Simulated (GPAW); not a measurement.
Crystal: CdO (Monteponite).

```
CELL_PARAMETERS angstrom
0.00000 2.34950 2.34950
2.34950 0.00000 2.34950
2.34950 2.34950 0.00000
ATOMIC_POSITIONS crystal
Cd 0.00000 0.00000 0.00000
O 0.50000 0.50000 0.50000
```

```yaml
Program: GPAW 26.7.0
Task: relaxation of cell and atoms
Functional: BLYP
Dispersion: D3(BJ)
Potentials_or_basis: PAW data sets generated in the run's folder for this functional
Cutoff: 800 eV
Basis: pw
k_mesh: 10 × 10 × 10
Occupations: fermi-dirac, width 0.05 eV
Spin: no spin polarisation
```

At the start: pressure 3.6 GPa; volume 12.97 Å³/atom.

Q: How do energy, volume and symmetry change on relaxing?

A: Over 12 steps the energy falls by 4.1 meV/atom and the volume is 13.31 Å³/atom (+2.7 %); space group Fm-3m (No. 225, to 0.05 Å).

The path:
```tsv
step	energy change (eV)	largest force (eV/Å)	pressure (GPa)	volume (Å³)
1	0.0000	0.0000	3.65	25.94
2	-0.0024	0.0000	2.99	26.05
3	-0.0058	0.0000	1.82	26.27
4	-0.0079	0.0000	0.40	26.54
5	-0.0076	0.0000	-1.02	26.83
6	-0.0077	0.0000	-0.98	26.82
7	-0.0077	0.0000	-0.90	26.80
8	-0.0079	0.0000	-0.78	26.78
9	-0.0080	0.0000	-0.63	26.75
10	-0.0080	0.0000	-0.46	26.71
11	-0.0081	0.0000	-0.26	26.67
12	-0.0081	0.0000	-0.05	26.63
```

Final structure:
```cif
data_structure
_symmetry_space_group_name_H-M 'P 1'
_symmetry_Int_Tables_number 1
_cell_length_a 3.3518
_cell_length_b 3.3518
_cell_length_c 3.3518
_cell_angle_alpha 60.000
_cell_angle_beta 60.000
_cell_angle_gamma 60.000
_cell_volume 26.63
loop_
_atom_site_label
_atom_site_type_symbol
_atom_site_fract_x
_atom_site_fract_y
_atom_site_fract_z
_atom_site_occupancy
Cd1 Cd 0.00000 0.00000 0.00000 1
O1 O 0.50000 0.50000 0.50000 1
```

Caveat: the real-space grid changes only in steps as the cell moves; pairwise dispersion overbinds metals, which lowers pressure and volume.

Cost: the BLYP+D3(BJ) cell relaxation behind this (2 atoms in its input) took 2.9 min of wall time on one thread of Arm Neoverse V2. The host was shared, so the time is rough.
